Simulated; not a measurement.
A run of the program is set up as follows.

Contents of input.yaml:

```yaml
crystal:
  lattice:
    - [3.827678, 0.0, 0.0]
    - [0.0, 1.890086, 5.042673]
    - [0.0, -1.890086, 5.042673]
  atoms:
    - { symbol: Hf, position: [0.0, 0.14667, 0.14667] }
    - { symbol: Hf, position: [0.5, 0.853821, 0.853821] }
    - { symbol: Si, position: [0.0, 0.421172, 0.421172] }
    - { symbol: Al, position: [0.5, 0.578337, 0.578337] }
kpoints:
  mp_grid: { grid: [7, 8, 8] }
  band_path:
    path:
      - [0.0, 0.0, 0.0]
      - [0.0, 0.285122185, -0.285122185]
      - [0.0, 0.0, -0.5]
      - [-0.5, 0.0, -0.5]
      - [-0.5, 0.285122185, -0.285122185]
      - [-0.5, 0.0, 0.0]
      - [0.0, 0.0, 0.0]
      - [0.0, -0.5, -0.5]
    npoints: 6
scf:
  occupations: { method: fermi_dirac, width: 0.05 }
hamiltonian:
  xc: lda
  pseudopotentials: { kind: all_electron, lapw: { basis_error: 0.002 } }
output:
  forces: true
  stress: true
  eigenvalues: true
```

Potentials or basis: all-electron LAPW, scalar-relativistic.

Command:

```console
$ dft run input.yaml --threads 2 --pin off --max-ram 8192MiB --backend cpu --events-out ev --progress --plain --runs-dir out
```

(1) What does it give for the band gap along the path?

(2) Estimate the pressure.

(3) What does it give for the largest force?

## Answers

(1) none (metal or under the smearing width).

(2) -7.3 GPa.

(3) 0.124 eV/Å.

Caveat: spin-orbit coupling is left out, which moves the levels of the heavy elements.

Time and hardware: the LDA band structure behind this (4 atoms in its input) took 83 s (wall time) on 2 threads of Arm Neoverse V2, with a peak memory of 0.67 GiB. The host was shared, so the time is rough. The program was a development build.
